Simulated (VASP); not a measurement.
SrC2: single point with PBE

The system is SrC2.

```
CELL_PARAMETERS angstrom
3.52275 -2.23405 0.00000
3.52275 2.23405 0.00000
-2.27466 0.00000 7.33918
ATOMIC_POSITIONS crystal
Sr 0.18882 0.81839 0.74486
Sr 0.82845 0.17333 0.25205
C 0.44806 0.11150 0.56233
C 0.87769 0.56646 0.94275
C 0.55391 0.89463 0.43510
C 0.11360 0.43655 0.05456
```

The cell isn't the ideal one: atoms moved at random, drawn with an rms of 0.05 Å.

| Quantity | Value |
| --- | --- |
| Program | VASP 6.6.1 |
| Task | single point |
| Functional | PBE |
| Potentials or basis | VASP PAW PBE potentials, release 64 (Sr_sv, C) |
| Cutoff | 520 eV |
| k mesh | 7 × 7 × 4 |
| Occupations | fermi-dirac, width 0.05 eV |
| Spin | no spin polarisation |
| Further INCAR settings | ALGO = Normal; EDIFF = 1e-07; NBANDS = 27 |

```
Pressure               : 9.3 GPa
Largest force          : 10.067 eV/Å
Band gap on the k mesh : 2.53 eV, indirect (least direct gap 2.81 eV)
```

Forces in eV/Å, atoms in the order of the input:
```
Sr  -0.152 -0.096  0.423
Sr   0.065  0.314 -0.421
C    0.690  4.725  5.569
C   -0.911  7.014 -7.029
C   -0.701 -4.820 -5.568
C    1.009 -7.137  7.027
```

Stress tensor (GPa, compression positive):
```
 0.61 -0.53  1.26
-0.53 10.74 -2.17
 1.26 -2.17 16.54
```

Levels at points of the mesh, in eV from the valence-band top:
```tsv
k point	band 15	band 16	band 17	band 18	band 19	band 20	band 21	band 22
(0.00, 0.00, 0.00)	-1.31	-1.12	-0.84	-0.13	3.63	4.28	4.86	4.90
(0.00, 0.00, 0.50)	-1.38	-1.07	-0.36	-0.33	3.85	4.19	4.79	5.16
```

Wall time 4.4 min on 1 thread of Intel(R) Xeon(R) Platinum 8488C (Sapphire Rapids), with other jobs on the host, peak memory 0.4 GiB.

Caveat: the standard files for N, O and F lose accuracy on very short bonds; an odd mesh through Γ misses points on the zone boundary, where band edges often lie.
